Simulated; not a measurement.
ScAg, one cell by several methods

```
Sc Ag
1.0
     3.42110    0.00000    0.00000
     0.00000    3.42110    0.00000
     0.00000    0.00000    3.42110
Sc Ag
1 1
Direct
  0.50000 0.50000 0.50000
  0.00000 0.00000 0.00000
```

Atoms are numbered in the order listed.

The cell is the one relaxed in the Materials Project (mp-11237), not relaxed further here; entries there can be hypothetical.

Methods: DFT, PBEsol, PAW with the program's default frozen-core files, scalar-relativistic; DFT, PBEsol, all-electron PAW with datasets made for the crystal, scalar-relativistic; DFT, PBEsol, all-electron LAPW, scalar-relativistic.

For PAW: a Γ-centred 10×10×10 k mesh, Fermi–Dirac smearing of 0.05 eV, cutoff 420 eV, no spin polarisation; the PAW files were made with PBE, and the program remakes their frozen cores for this functional. The crystal-made all-electron datasets (AE datasets) take a cutoff of 260 eV at this cell. LAPW targets a basis error of 0.25 meV/atom. The runs share mesh, smearing and spin set-up. Plane-wave (PAW) pressures include the program's estimate of the Pulay term.

Stress and pressure are positive in compression.

Levels count from the Fermi level.

```tsv
quantity	PAW	AE datasets	LAPW
pressure (GPa)	-2.81	-2.81	-2.81
highest filled level at R (eV)	-1.222	-1.223	-1.223
lowest empty level at R (eV)	3.176	3.174	3.174
highest filled level at Γ (eV)	-4.646	-4.646	-4.646
lowest empty level at Γ (eV)	0.537	0.537	0.537
highest filled level at M (eV)	-0.008	-0.008	-0.008
lowest empty level at M (eV)	0.874	0.875	0.875
```

PAW's pressure differs from the LAPW value by about 0.01 GPa or less. Datasets made for the crystal and LAPW share parts of one code, so their agreement isn't an independent check.

Time and hardware: 3 timed runs behind this (inputs of 2 atoms) took 12 to 23 s of wall time each, on one thread (processor not recorded). Launch command: `dft run input.yaml --threads 1 --pin off --max-ram 2048MiB --backend cpu --events-out ev --progress --plain --runs-dir out`. The program was a development build.
